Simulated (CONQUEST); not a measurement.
The system is MnS.

```
Mn S
1.0
     3.68332    0.00000    0.00000
     0.00000    3.68332    0.00000
     0.00000    0.00000    5.20900
Mn S
2 2
Direct
  0.00000 0.00000 0.00000
  0.50000 0.50000 0.50000
  0.00000 0.00000 0.50000
  0.50000 0.50000 0.00000
```

* Program: CONQUEST 1.3
* Task: single point
* Functional: PBE
* Potentials or basis: PseudoDojo NC PBE, DZP, grid cutoff 150 Ha
* k mesh: 7 × 7 × 5
* Occupations: fermi-dirac, width 0.05 eV
* Spin: collinear spin, ferromagnetic start
* Starting moments: [4.0, 4.0, 0.0, 0.0] μB

On this cell: pressure -1.2 GPa; largest force zero by symmetry; net moment 9.51 μB per cell; site moments Mn +4.64; S +0.11 μB; band gap on the k mesh none (metal or under the smearing width).

The same run follows on a disturbed copy (atoms moved at random, drawn with an rms of 0.05 Å):

```
Mn S
1.0
     3.68332    0.00000    0.00000
     0.00000    3.68332    0.00000
     0.00000    0.00000    5.20900
Mn S
2 2
Cartesian
  1.8103 1.8447 2.6194
  3.6520 0.0030 0.0149
  1.8291 1.8327 0.0460
  3.6707 3.6743 2.6505
```

Problem. What does the disturbed cell give?

Solution. The energy (extrapolated to zero smearing) moves by +0.9 meV/atom; pressure -1.1 GPa; largest force 0.111 eV/Å; net moment 9.51 μB per cell; site moments Mn +4.64; S +0.11 μB; band gap on the k mesh none (metal or under the smearing width).

Forces in eV/Å, atoms in the order of the input:
```
Mn   0.051 -0.031  0.090
Mn   0.051 -0.031  0.090
S   -0.052  0.035 -0.092
S   -0.052  0.035 -0.092
```

Caveats: the box holds several primitive cells, so bands are folded and the points are those of the box's own zone; moments can come out somewhat high in this basis; the basis of atomic orbitals isn't converged, which shifts pressures, moduli and gaps; semilocal functionals often make such compounds metallic where correlation or magnetic order opens a gap, which also shifts bond lengths; only a ferromagnetic start was run, and an antiferromagnetic order may lie lower in energy.

Two timed runs behind this (PBE single point) needed 2.3 min of wall time each, on one thread of Intel Xeon Platinum 8488C (Sapphire Rapids). Launch command: `Conquest`. The hosts were shared, so the times are rough.
